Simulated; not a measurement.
# Settings compared: Sr2MgMoO6

Launch command:

```bash
dft run input.yaml --threads 1 --pin off --max-ram 2560MiB --backend cpu --events-out ev --progress --plain --runs-dir out
```

input.yaml:

```yaml
crystal:
  lattice:
    - [0.000367, 5.522315, 0.0]
    - [5.522851, 0.0, 0.0]
    - [2.759709, 2.760523, -3.928418]
  atoms:
    - { symbol: Sr, position: [0.2477, 0.7505, 0.5028] }
    - { symbol: Sr, position: [0.7523, 0.2495, 0.4972] }
    - { symbol: Mo, position: [0.0, 0.0, 0.0] }
    - { symbol: Mg, position: [0.5, 0.5, 0.0] }
    - { symbol: O, position: [0.25133, 0.23293, 0.51034] }
    - { symbol: O, position: [0.74867, 0.76707, 0.48966] }
    - { symbol: O, position: [0.20984, 0.26875, 0.009] }
    - { symbol: O, position: [0.79016, 0.73125, 0.991] }
    - { symbol: O, position: [0.27428, 0.78411, 0.98446] }
    - { symbol: O, position: [0.72572, 0.21589, 0.01554] }
kpoints:
  mp_grid: { grid: [4, 4, 5], shift: [0.0, 0.0, 0.0] }
magnetization:
  spin_polarized: false
scf:
  occupations: { method: fermi_dirac }
hamiltonian:
  pseudopotentials: { kind: paw }
  xc: pbe
basis:
  ecutwfc: 420
output:
  forces: true
  stress: true
  eigenvalues: true
  write_density: true
  write_potential: true
  elf: true
  volumetric_format: npy
```

Origin of the cell: a database entry, scaled a little.

The smearing width isn't typed, so it takes its default of 0.1 eV.

Output of this run (shortened):

```
Pseudopotentials: kind: paw
Pseudopotential: Sr, paw, valence charge 10, recommended cutoff 420 eV (normal), Sr.paw
Pseudopotential: Mo, paw, valence charge 14, recommended cutoff 420 eV (normal), Mo.paw
Pseudopotential: Mg, paw, valence charge 10, recommended cutoff 420 eV (normal), Mg.paw
Pseudopotential: O, paw, valence charge 6, recommended cutoff 420 eV (normal), O.paw
Functional definition: PBE
  exchange = pbe_x(kappa = kappa, mu = beta*pi^2/3)
  correlation = pbe_c(beta = beta)
Crystal: 10 atoms, lattice volume = 119.813 Å³
Basis set: ecut = 420 eV, 2325 PW (Γ), exchange–correlation on 80×80×80 points (8 copies of the dense FFT grid, shifted against one another)
Bands: 50, of which v1, the nominal top of the filled ones, is band 40 counted from 1 (39 counted from 0)
Symmetry: 2 space group operations
[… 10 lines left out …]
Initial density: superposition of atomic densities (neutral atoms: chi_scale 0, normalization atom), corrected by the library's trained network
Functional: x = pbe(κ = 0.804, μ = 0.219515), c = pbe(β = 0.066725)
SCF iter   1: F=—  HF=-17384.121310 eV  Δρ=9.23e-4  dr2=5.22e-4  defer=40
SCF iter   2: F=—  HF=-17384.125236 eV  Δρ=6.37e-4  dr2=7.14e-4  defer=58
SCF iter   3: F=—  HF=-17384.125406 eV  Δρ=3.38e-4  dr2=2.09e-4  defer=58
SCF iter   4: F=—  HF=-17384.125508 eV  Δρ=7.98e-5  dr2=1.25e-5  defer=58
SCF iter   5: F=—  HF=-17384.125521 eV  Δρ=1.81e-5  dr2=3.89e-7  defer=58
SCF iter   6: F=-17384.125521 eV  HF=-17384.125521 eV  Δρ=2.94e-6  dr2=8.35e-9
SCF 1 converged in 6 iterations: F = -17384.125521 eV  dr2 = 8.35e-9
SCF converged after 6 iterations
Free energy (F): -17384.125521 eV
Harris-Foulkes:  -17384.125521 eV  (|F-HF|=4.31e-9)
Internal energy: -17384.125500 eV  (E = F + TS)
E sigma→0 (E₀):  -17384.125510 eV
Entropy (-TS):   -0.000021 eV (-0.002 meV/atom)
Fermi energy:    10.759930 eV
--- Per-component energies (eV) ---
  E_band       = -529.404924
  E_kinetic    = 2069.193117
  E_local      = -5623.302870  (includes V_loc(G=0)·N_el)
  E_nonlocal   = 924.099380
  E_hartree    = 1864.040546
  E_xc         = -1009.139630
  E_vxc        = -1165.144507  (∫ρ·V_xc dr)
  E_paw        = -9828.269912  (= ΣΔE_a)
  E_vpaw       = -462.345702  (= ΣTr[D̂ρ^β])
  E_aug_tail   = 0.014579  (compensation charges beyond the density's cutoff)
  E_ewald      = -5780.760709
  E_smearing   = -0.000021  (= −TS)
  Σ components = -17384.125521   (vs F -17384.125521, Δ=0.00e0)
--- Forces (eV/Å), atoms counted from 1 ---
  atom   1  Sr     0.042277     0.085736     0.030301
  atom   2  Sr    -0.042277    -0.085736    -0.030301
  atom   3  Mo     0.000000     0.000000     0.000000
[… 2 lines left out …]
  atom   6  O     -0.742954     0.324354     0.525130
  atom   7  O     -0.468560    -0.071070     0.341873
  atom   8  O      0.468560     0.071070    -0.341873
  atom   9  O      0.722454    -0.119219    -0.759946
  atom  10  O     -0.722454     0.119219     0.759946
  max |Σ_I F_I| component: 0.00e0 eV/Å
--- Stress (GPa, compression-positive) ---
        5.987966      -0.000065       1.758169
       -0.000065       7.565893      -0.492604
        1.758169      -0.492604       6.862513
  P = ⅓ Tr σ = 6.8055 GPa (68.055 kbar)
```

The same input was run again with these changes:

1. `scf.occupations.method` fermi_dirac → tetrahedron_uncorrected; `basis.xc_grid` default → 2
2. `basis.ecutwfc` 420 → "200 eV"; `hamiltonian.pseudopotentials` { kind: paw } → { kind: nc, accuracy: standard }
3. `basis.ecutrho_ratio` default → 12; `kpoints.mp_grid.grid` [4, 4, 5] → [6, 6, 8]

```json
{"run": "base", "end": "converged", "SCF iterations": "6", "P (GPa)": "6.81", "max force component (eV/Å)": "0.760", "moment (μB)": "–", "ΔE(σ→0) (meV/atom)": "0"}
{"run": "1", "end": "converged", "SCF iterations": "7", "P (GPa)": "6.81", "max force component (eV/Å)": "0.760", "moment (μB)": "–", "ΔE(σ→0) (meV/atom)": "0.00"}
{"run": "2", "end": "converged", "SCF iterations": "11", "P (GPa)": "57.94", "max force component (eV/Å)": "2.110", "moment (μB)": "–", "ΔE(σ→0) (meV/atom)": "–"}
{"run": "3", "end": "converged", "SCF iterations": "6", "P (GPa)": "6.80", "max force component (eV/Å)": "0.760", "moment (μB)": "–", "ΔE(σ→0) (meV/atom)": "-0.09"}
```

Energies are compared only where functional, datasets, charge and starting cell are the same.

Not properties of the system: run 2 (too coarse or loose: `basis.ecutwfc` = "200 eV").

Run 2: the cutoff lies below the datasets' advice.

Time of the base run: 34 s of wall time on 1 CPU thread(s) of a shared host, from the program's own first density.
